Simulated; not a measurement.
Runs of the program on AlGaN2. Symmetry: P3m1, No. 156, trigonal system. Conventional cell: a = 3.145 Å, b = 3.145 Å, c = 5.097 Å, α = 90.00°, β = 90.00°, γ = 120.00°. Ga (site symmetry 3m) is surrounded by 4 N at 1.93 to 1.96 Å. Al (site symmetry 3m) is surrounded by 4 N at 1.89 to 1.90 Å. Around N (site symmetry 3m) lie 1 Al at 1.89 Å and 3 Ga at 1.93 Å. N (site symmetry 3m) has 3 Al at 1.90 Å and 1 Ga at 1.96 Å as nearest neighbours. The cell comes from a database or a generator and needn't be the stable form of this composition.

| cell | target pressure (GPa) | gap on the mesh (eV) | pressure (GPa) | largest force (eV/Å) |
| --- | --- | --- | --- | --- |
| relaxed to 30 GPa | 30 | 3.69 | 30.0 | - |
| relaxed to 5 GPa | 5 | (a) | 5.0 | - |
| relaxed to 10 GPa | 10 | (b) | 10.0 | - |
| relaxed to 2 GPa | 2 | 2.89 | 2.0 | 0.01 |
| relaxed to 20 GPa | 20 | 3.44 | 20.0 | - |
| relaxed | 0 | 2.82 | 0.0 | 0.01 |

Alike in all rows: task relaxation of cell and atoms; level PBEsol; potentials or basis built-in PAW; no spin polarisation; k mesh 10 × 10 × 5; cutoff (eV) 420; smearing fermi-dirac 0.05 eV.

**Question.** Fill in the values left out.

**Answer.** (a) 2.99; (b) 3.15.

Caveats: odd divisions of the mesh miss points on the zone boundary, where band edges often lie, so the gap on the mesh can be too wide; the plane-wave basis is chosen anew once the cell has moved, so the energies of steps on either side of that aren't comparable; the PAW data sets come from PBE, with cores solved anew for the run's functional, which leaves a small shift of forces and pressure.

A k mesh can miss the band edges, and the runs leave out spin-orbit coupling on Ga.

Time and hardware: 6 timed runs behind this (PBEsol cell relaxation; inputs of 4 atoms) took 8.4 to 17 s of wall time each (median 15 s), on 2 threads of Arm Neoverse V2. Launch command: `dft run input.yaml --threads 2 --pin off --max-ram 5632MiB --backend cpu --events-out ev --progress --plain --runs-dir out`. The hosts were shared, and the program was a development build.
